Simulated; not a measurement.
Computed with DFT PBE, scalar-relativistic, plane waves, PAW.

Cutoff 420 eV; k points 10×10×10 on the computed 4-atom cell (Γ-centred); Gaussian smearing, width 0.10 eV; no spin polarisation.

Structure with the computed forces (eV/Å) in the last three columns:

```xyz
4
Lattice="3.9503 0.0000 0.0000 0.0000 3.8309 0.0000 0.0000 0.0000 3.8309" Properties=species:S:1:pos:R:3:forces:R:3 pbc="T T T" pressure_GPa=29.15
Cu    0.0000    0.0000    0.0000    0.0000    0.0000    0.0000
Au    0.0000    1.9155    1.9155    0.0000    0.0000    0.0000
Au    2.1155    0.0000    1.9155   -1.2160    0.0000    0.0000
Au    1.8348    1.9155    0.0000    1.2160    0.0000    0.0000
```

Stress tensor (GPa, compression positive):

```
28.05  0.00  0.00
 0.00 29.70  0.00
 0.00  0.00 29.70
```

Spin–orbit coupling is left out, which can shift energies with elements as heavy as these.

The PBE single point behind this (4 atoms in its input) took 27 s of wall time on one thread (processor not recorded). Command: `dft run input.yaml --threads 1 --pin off --max-ram 1331MiB --backend cpu --events-out ev --progress --plain --runs-dir out`. The program was a development build.
